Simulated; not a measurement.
**TlI: stiffness from a series of strains**

```xyz
2
Lattice="4.1980 0.0000 0.0000 0.0000 4.1980 0.0000 0.0000 0.0000 4.1980" Properties=species:S:1:pos:R:3 pbc="T T T"
Tl    0.0000    0.0000    0.0000
I     2.0990    2.0990    2.0990
```

Atom numbers follow the list: Tl1, I2.

The cell is COD entry 9008795, as deposited and not checked against the literature; nothing was relaxed.

Spin–orbit coupling is left out, though it moves levels of the heavy atoms by tenths of an eV or more.

All numbers below come from an electronic-structure code, DFT, LDA, all-electron LAPW, scalar-relativistic.

Sampling and basis: a Γ-centred 6×6×6 k mesh, Fermi–Dirac smearing of 0.03 eV, basis error target 0.5 meV/atom, no spin polarisation.

The strain is applied along the Cartesian axes of the cell as listed (the other components stay zero). Fractional coordinates are held (clamped ions).

σ is the change of stress from the unstrained cell, whose pressure is -2.13 GPa (positive in compression); in σ tension is positive, so slopes are stress–strain coefficients at that pressure.

Only quantities that a quadratic follows smoothly over the whole series are listed; rougher ones are left out.

| εzz | σzz (GPa) | σxx (GPa) |
| --- | --- | --- |
| -0.0200 | -0.69 | -0.19 |
| 0.0000 | 0.00 | 0.00 |
| 0.0100 | 0.31 | 0.08 |
| 0.0200 | 0.61 | 0.15 |

(1) Fit the series and read off the stiffness at zero strain.

(2) One run, at εzz = -0.0100, is withheld. Predict its row.

## Answers

(1) Least-squares fits y = p0 + p1 x + p2 x² to the rows give σzz (GPa): p1 = 32.5, p2 = -95; σxx (GPa): p1 = 8.5, p2 = -50. So C11 = 32 GPa and C12 = 8 GPa, which gives B = (C11 + 2 C12)/3 = 16 GPa.

(2) The fits give -0.34, -0.09; the run gave -0.33, -0.09.

Time and hardware: 5 timed runs behind this (inputs of 2 atoms) needed 18 to 29 s of wall time each (median 19 s), on one thread of Arm Neoverse V2. Launch command: `dft run input.yaml --threads 1 --pin off --max-ram 3072MiB --backend cpu --events-out ev --progress --plain --runs-dir out`. The hosts were shared with other jobs. The program was a development build.
